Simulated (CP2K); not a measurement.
**HgPt under changes of volume**

One of the cells (16.881 Å³/atom); the others are scaled copies at fixed shape and fractional positions:

```
Hg Pt
1.0
     2.97100    0.00000    0.00000
     0.00000    2.97100    0.00000
     0.00000    0.00000    3.82500
Hg Pt
1 1
Direct
  0.00000 0.00000 0.00000
  0.50000 0.50000 0.50000
```

| Quantity | Value |
| --- | --- |
| Program | CP2K 2026.2 |
| Functional | PBE |
| Potentials or basis | POTENTIAL_UZH Hg GTH-PBE-q12, Pt GTH-PBE-q18; TZVP-MOLOPT-PBE-GTH basis |
| Density cutoff | 6123 eV |
| k mesh | 9 × 9 × 7 |
| Occupations | fermi-dirac, width 0.05 eV |
| Spin | no spin polarisation |

```csv
volume (Å³/atom),energy over the lowest point (meV/atom),pressure (GPa)
15.868,183.13,29.7
16.206,?,?
16.544,82.75,18.4
16.881,49.10,13.7
17.219,24.79,9.5
17.557,8.75,5.8
17.894,0.00,2.6
```

What does the run at 16.206 Å³/atom give?

Energy over the lowest point 126.96 meV/atom; pressure 23.7 GPa.

Worked out: A Birch-Murnaghan fit of order 3 (a polynomial in V^(-2/3)) to the other rows has its minimum at 18.19 Å³/atom, just outside them, with B0 = V·E''(V) = 149 GPa and B' = 5.6 at fixed shape and positions, which overstates the stiffness. It gives 126.96 meV/atom at 16.206 Å³/atom, against the run's 126.96, and -dE/dV = 23.7 GPa, against 23.7.

Energies are extrapolated to zero smearing.

Caveats: the basis of atomic orbitals isn't converged, which shifts pressures, moduli and gaps.

Time and hardware: 7 timed runs behind this (PBE single point; inputs of 2 atoms) needed 90 s to 2.2 min of wall time each (median 1.8 min), on one thread of Intel Xeon Platinum 8259CL (Skylake/Cascade Lake). Launch command: `OMP_NUM_THREADS=1 cp2k.psmp -i hgpt_eos.inp -o hgpt_eos.out`. The hosts were shared with other jobs.
